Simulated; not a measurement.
HgS:

```xyz
2
Lattice="0.0000 2.9259 2.9259 2.9259 0.0000 2.9259 2.9259 2.9259 0.0000" Properties=species:S:1:pos:R:3 pbc="T T T"
Hg    0.0000    0.0000    0.0000
S     4.3888    4.3888    4.3888
```

Measurements of this composition are mostly on another form, of space group No. 152.

```yaml
Program: an electronic-structure code
Task: relaxation of cell and atoms
Functional: PBE
Potentials_or_basis: built-in PAW
Cutoff: "420 eV (not typed: the program's choice for these potentials)"
k_mesh: 6 × 6 × 6
Occupations: fermi-dirac, width 0.05 eV
Spin: no spin polarisation
```

At the start: volume 25.05 Å³/atom.

Where does the relaxation end?

It ends after 4 steps and the volume is 26.90 Å³/atom (+7.4 %); space group F-43m (No. 216, to 0.05 Å).

Step by step:
```
step  energy change (eV)  largest force (eV/Å)  volume (Å³)
   1              0.0000                0.0000        50.09
   2             -0.0457                0.0000        53.73
   3             -0.0457                0.0000        53.81
   4             -0.0463                0.0000        53.81
```

Final structure:
```xyz
2
Lattice="0.0000 2.9964 2.9964 2.9964 0.0000 2.9964 2.9964 2.9964 0.0000" Properties=species:S:1:pos:R:3 pbc="T T T"
Hg    0.0000    0.0000    0.0000
S     4.4946    4.4946    4.4946
```

Caveat: the plane-wave basis is chosen anew once the cell has moved, so the energies of steps on either side of that aren't comparable.

Cost: the PBE cell relaxation behind this (2 atoms in its input) took 3.3 s on 2 threads of Arm Neoverse V1, with a peak memory of 0.31 GiB. Launch command: `dft run input.yaml --threads 2 --pin off --max-ram 5632MiB --backend cpu --events-out ev --progress --plain --runs-dir out`. The host was shared, and the program was a development build.
